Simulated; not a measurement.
CuCl2:

```
Cu Cl
1.0
     4.52065    0.00000    0.00000
     0.00000    4.52065    0.00000
     0.00000    0.00000    4.31771
Cu Cl
1 2
Direct
  0.00000 0.00000 0.00000
  0.00000 0.50000 0.00000
  0.50000 0.00000 0.00000
```

Measurements of this composition are mostly on another form, of space group No. 12.

| Property | Result |
| --- | --- |
| Program | unnamed code |
| Task | relaxation of cell and atoms |
| Functional | PBEsol |
| Potentials or basis | built-in PAW |
| Cutoff | 420 eV (not typed: the program's choice for these potentials) |
| k mesh | 6 × 6 × 6 |
| Occupations | fermi-dirac, width 0.05 eV |
| Spin | no spin polarisation |
| Hubbard terms | Cu d U = 1 eV |

At the start: volume 29.41 Å³/atom.

How do energy, volume and symmetry change on relaxing?

It ends after 10 steps and the volume is 30.19 Å³/atom (+2.7 %); space group P4/mmm (No. 123, to 0.05 Å).

Step by step:
```
step  energy change (eV)  largest force (eV/Å)  volume (Å³)
   1              0.0000                0.0000        88.24
   2             -0.0146                0.0000        87.07
   3             -0.0196                0.0000        85.92
   4             -0.0196                0.0000        86.12
   5             -0.0196                0.0000        86.28
   6             -0.0197                0.0000        87.88
   7             -0.0198                0.0000        89.67
   8             -0.0197                0.0000        91.01
   9             -0.0198                0.0000        90.58
  10             -0.0201                0.0000        90.58
```

Final structure:
```
Cu Cl
1.0
     4.45587    0.00000    0.00000
     0.00000    4.45587    0.00000
     0.00000    0.00000    4.56236
Cu Cl
1 2
Direct
  0.00000 0.00000 0.00000
  0.00000 0.50000 0.00000
  0.50000 0.00000 0.00000
```

Caveat: the plane-wave basis is chosen anew once the cell has moved, so the energies of steps on either side of that aren't comparable; this functional lacks dispersion, which binds the layers, so the pressure and a relaxed spacing across them are unreliable; an odd number of electrons without spin polarisation forces a metal; a magnetic or distorted state may lie lower; the run has no spin polarisation; U without spin polarisation on a metal has little footing; the PAW data sets come from PBE, with cores solved anew for the run's functional, which leaves a small shift of forces and pressure.

Cost: the PBEsol+U cell relaxation behind this (3 atoms in its input) needed 56 s of wall time on 2 threads of Intel Xeon at 2.5 GHz (Skylake/Cascade Lake), with a peak memory of 0.47 GiB. The command was `dft run input.yaml --threads 2 --pin off --max-ram 5632MiB --backend cpu --events-out ev --progress --plain --runs-dir out`. The host was shared, and the program was a development build.
